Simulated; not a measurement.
Crystal: GdP.

```
Gd P
1.0
     0.00000    2.86994    2.86994
     2.86994    0.00000    2.86994
     2.86994    2.86994    0.00000
Gd P
1 1
Direct
  0.00000 0.00000 0.00000
  0.50000 0.50000 0.50000
```

The cell comes from a database or a generator and needn't be the stable form of this composition.

```yaml
Program: an electronic-structure code
Task: relaxation of cell and atoms
Functional: PBEsol
Potentials_or_basis: built-in PAW
Cutoff: "420 eV (not typed: the program's choice for these potentials)"
k_mesh: 8 × 8 × 8
Occupations: fermi-dirac, width 0.05 eV
Spin: collinear spin, ferromagnetic start
Starting_moments: "[7.0, 0.0] μB"
```

At the start: volume 23.64 Å³/atom.

Task: Where does the relaxation end?

Result: It ends after 4 steps and the volume is 22.58 Å³/atom (-4.5 %); space group Fm-3m (No. 225, to 0.05 Å); moment 6.97 μB per cell.

The path:
```
step  energy change (eV)  largest force (eV/Å)  volume (Å³)
   1              0.0000                0.0000        47.28
   2             -0.0247                0.0000        45.31
   3             -0.0249                0.0000        45.16
   4             -0.0245                0.0000        45.16
```

Final structure:
```
CELL_PARAMETERS angstrom
0.00000 2.82643 2.82643
2.82643 0.00000 2.82643
2.82643 2.82643 0.00000
ATOMIC_POSITIONS crystal
Gd 0.00000 0.00000 0.00000
P 0.50000 0.50000 0.50000
```

Caveat: the plane-wave basis is chosen anew once the cell has moved, so the energies of steps on either side of that aren't comparable; a cell with one magnetic atom can't hold antiferromagnetic order, which such compounds often take; without U or exact exchange the f levels are misplaced, which can shift volumes; the PAW data sets come from PBE, with cores solved anew for the run's functional, which leaves a small shift of forces and pressure.

Cost: the PBEsol cell relaxation behind this (2 atoms in its input) needed 11 s on 2 threads of Arm Neoverse V1, with a peak memory of 0.35 GiB. Command: `dft run input.yaml --threads 2 --pin off --max-ram 5632MiB --backend cpu --events-out ev --progress --plain --runs-dir out`. The host was shared, so the time is rough. The program was a development build.
